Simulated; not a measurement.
## HCl

Method: PBE, scalar-relativistic; no spin polarisation; PAW, 420 eV, 12×12×12 k-mesh, Gaussian smearing of 0.05 eV; PAW files: the program's generated set soft_2.

```
H Cl
1.0
     0.00000    4.11018    4.10970
     1.53861    0.00000    4.10970
     1.53861    4.11018    0.00000
H Cl
1 1
Direct
  0.00000 0.00000 0.00000
  0.50000 0.50000 0.50000
```

The chain of runs began from a cell as deposited in COD, expanded in volume. The relaxation changed the space group from Fmmm to I4/mmm (read at 0.02 Å), so the results may not describe the measured structure.

The cell above was scaled in volume, and shape and atoms were relaxed at each volume within its symmetry. Energies are counted from the cell above.

Cell and atoms are those of this level's equilibrium.

```tsv
V (Å³/atom)	ΔE (meV/atom)	P (GPa)	gap on the mesh (eV)
24.95	?	?	?
25.47	0.1	0.04	2.91
25.99	0.0	0.00	2.92
26.51	0.0	0.00	2.93
27.03	0.0	-0.01	2.94
```

(1) Fill in the withheld row.

(2) Can a bulk modulus be trusted from these points?

Answers:

(1) ΔE (meV/atom): 0.2, P (GPa): 0.06, gap on the mesh (eV): 2.90.

(2) No. The energies are smooth (scatter 0.00 meV/atom), but the fit's B0′ of 9.6 is out of the usual range: the curve is too flat or too lopsided over this range, as for soft or weakly bound crystals, and a third-order form can't fix it.

The fit puts its minimum at 26.45 Å³/atom, 1.8 % over the cell above, so zero pressure fixes the volume only loosely here.

Kohn–Sham gaps of semilocal functionals lie under measured ones, often by a third or more.

Wall time of the runs with 2 atoms in the input, where recorded: PBE fixed-volume relaxation (4 runs), 6.5 to 7 s each; PBE single point, 10 s. They ran on 4 threads of Arm Neoverse V2. Launch command: `dft run input.yaml --threads 4 --pin off --max-ram 7168MiB --backend cpu --events-out ev --progress --plain --runs-dir out`. Each time covers all that its run computed. The hosts were shared with other jobs. The program was a development build.
